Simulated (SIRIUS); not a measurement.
A run of SIRIUS 7.10.0 is set up as follows.

Contents of sirius.json:

```json
{
  "control": {
    "processing_unit": "cpu",
    "verbosity": 2,
    "num_bands_to_print": 23,
    "print_forces": true,
    "print_stress": true
  },
  "parameters": {
    "electronic_structure_method": "pseudopotential",
    "xc_functionals": ["XC_GGA_X_PBE_SOL", "XC_GGA_C_PBE_SOL"],
    "gk_cutoff": 9.0,
    "pw_cutoff": 18.0,
    "ngridk": [8, 8, 8],
    "shiftk": [0, 0, 0],
    "smearing": "fermi_dirac",
    "smearing_width": 0.0018374661,
    "num_bands": 23,
    "num_mag_dims": 0,
    "num_dft_iter": 100,
    "energy_tol": 1e-08,
    "density_tol": 1e-06
  },
  "iterative_solver": {
    "type": "davidson",
    "min_tolerance": 1e-09,
    "tolerance_scale": [0.1, 0.25]
  },
  "mixer": {
    "type": "anderson",
    "beta": 0.7,
    "max_history": 8
  },
  "settings": {
    "tol_ne": 1e-10,
    "pseudo_grid_cutoff": 6.5
  },
  "unit_cell": {
    "lattice_vectors": [
      [0.0, 0.707106781187, 0.707106781187],
      [0.707106781187, 0.0, 0.707106781187],
      [0.707106781187, 0.707106781187, 0.0]
    ],
    "lattice_vectors_scale": 8.231227049,
    "atom_coordinate_units": "lattice",
    "atom_types": ["Te", "In"],
    "atom_files": {
      "Te": "Te.json",
      "In": "In.json"
    },
    "atoms": {
      "Te": [
        [0.5, 0.5, 0.5]
      ],
      "In": [
        [0.0, 0.0, 0.0]
      ]
    }
  }
}
```

Potentials or basis: PseudoDojo 0.4.1 PBEsol standard (scalar relativistic).

Launch:

```sh
$ upf_to_json Te.upf
$ upf_to_json In.upf
$ OMP_NUM_THREADS=1 sirius.scf --input=sirius.json --output=out.json --task=0
```

Task: Predict the pressure.

Result: 0.2 GPa.

Task: What does it give for the band gap on the k mesh?

Result: None (metal or under the smearing width).

Spin-orbit coupling is left out, which matters for the levels of Te.

The PBEsol single point behind this (2 atoms in its input) took 79 s of wall time on one thread of Arm Neoverse V1. The host was shared, so the time is rough.
